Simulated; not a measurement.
**4 guesses for GePd2 and where they end**

These are results of DFT PBE, scalar-relativistic, plane waves, PAW, not measurements. Settings: cutoff 420 eV, Γ-centred meshes spaced at most about 0.3 Å⁻¹, and about 0.25 Å⁻¹ or finer for metals (2π included), Gaussian smearing. No spin polarisation in the final relaxations.

Each guess was relaxed in cell and atoms at zero pressure, within the symmetry of its start. These are static total energies at zero pressure. Coordination counts Ge atoms around Pd (those within 1.25 times the shortest such distance or 1.15 times the sum of covalent radii, 1.27 where that leaves under three; a slash parts the counts of unlike sites).

```
guess                 made from  start group  V start (Å³/atom)         end group  V end (Å³/atom)  coordination at the end  gap on mesh (eV)  E over the lowest end (meV/atom)
    1               random cell        P-3m1               18.4             P-3m1             15.7                     Pd 3                 0                                88
    2               random cell        Fm-3m               20.2  Fm-3m (fluorite)             16.9                     Pd 4                 0                                94
    3               random cell        F-43m               18.0                 ?                ?                        ?                 ?                                 ?
    4  a Materials Project cell        P-62m               15.1      P-62m (Fe2P)             15.4                   Pd 4/5                 0                                 0
```

Guess 3 as it starts:

```
Ge Pd
1.0
     0.00000    3.00220    3.00220
     3.00220    0.00000    3.00220
     3.00220    3.00220    0.00000
Ge Pd
1 2
Cartesian
  4.5033 4.5033 4.5033
  1.5011 1.5011 1.5011
  3.0022 3.0022 3.0022
```

Task: Predict the end of this guess and its energy over the lowest end.

Result: It ends in space group F-43m (No. 216), with a = 6.000 Å, 18.0 Å³/atom and no gap. It lies 0.43 eV/atom over the lowest end, above guess 2 and so the highest of the set. Counting Ge atoms around Pd, this end has Pd 4/6 and the lowest (guess 4) has Pd 4/5.

```
Ge Pd
1.0
     0.00000    3.00013    3.00013
     3.00013    0.00000    3.00013
     3.00013    3.00013    0.00000
Ge Pd
1 2
Direct
  0.75000 0.75000 0.75000
  0.25000 0.25000 0.25000
  0.50000 0.50000 0.50000
```

Energies over the elements count from the elements' standard structures at the same level, with no fitted energy shifts.

Task: Is the lowest end bound against the elements?

Result: Yes: its formation energy is −0.53 eV/atom. A negative formation energy is needed for stability but isn't enough: competing phases decide.

For metals, differences of a few meV/atom aren't resolved. Cells relaxed within their symmetry can be saddle points. Some structure types and database cells were kept out of the candidates from the start, so a known form may be missing.

Cost: 4 of the runs behind this (PBE cell relaxation; inputs of 3 to 9 atoms) took 41 s to 5.1 min of wall time each, on one thread of Arm Neoverse V2. Launch command: `dft run input.yaml --threads 1 --pin off --max-ram 2560MiB --backend cpu --events-out ev --progress --plain --runs-dir out`. The hosts were shared with other jobs. The program was a development build.
